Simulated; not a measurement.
Crystal: NbRu.

```xyz
2
Lattice="2.3289 -1.6371 0.0000 2.3289 1.6371 0.0000 -0.0145 0.0000 4.2371" Properties=species:S:1:pos:R:3 pbc="T T T"
Ru    2.3217    0.0000    2.1185
Nb    0.0000    0.0000    0.0000
```

The cell comes from a database or a generator and needn't be the stable form of this composition.

| Property | Result |
| --- | --- |
| Program | unnamed code |
| Task | single point |
| Functional | PBE |
| Potentials or basis | built-in PAW |
| Cutoff | 420 eV (not typed: the program's choice for these potentials) |
| k mesh | 10 × 10 × 6 |
| Occupations | fermi-dirac, width 0.05 eV |
| Spin | no spin polarisation |

On this cell: pressure -2.6 GPa; largest force under 0.003 eV/Å; band gap on the k mesh none (metal or under the smearing width).

The same run follows on a disturbed copy (atoms moved at random, drawn with an rms of 0.05 Å):

```
Ru Nb
1.0
     2.32893   -1.63712    0.00000
     2.32893    1.63712    0.00000
    -0.01449    0.00000    4.23709
Ru Nb
1 1
Direct
  0.50748 0.51114 0.50781
  0.00556 0.99385 0.01102
```

Question: What changes?

Answer: The energy (extrapolated to zero smearing) moves by +2.4 meV/atom; pressure -2.6 GPa; largest force 0.196 eV/Å; band gap on the k mesh none (metal or under the smearing width).

Forces on the atoms (eV/Å):
```
Ru  -0.128 -0.089  0.120
Nb   0.128  0.089 -0.120
```

Stress tensor (GPa, compression positive):
```
-3.17 -0.02  0.18
-0.02 -2.19 -0.03
 0.18 -0.03 -2.29
```

Cost: of two timed runs behind this (PBE single point; inputs of 2 atoms), the shorter needed 2.5 s of wall time and the longer 9 s, on 2 threads of Arm Neoverse V2. Launch command: `dft run input.yaml --threads 2 --pin off --max-ram 5120MiB --backend cpu --events-out ev --progress --plain --runs-dir out`. The hosts were shared with other jobs. The program was a development build.
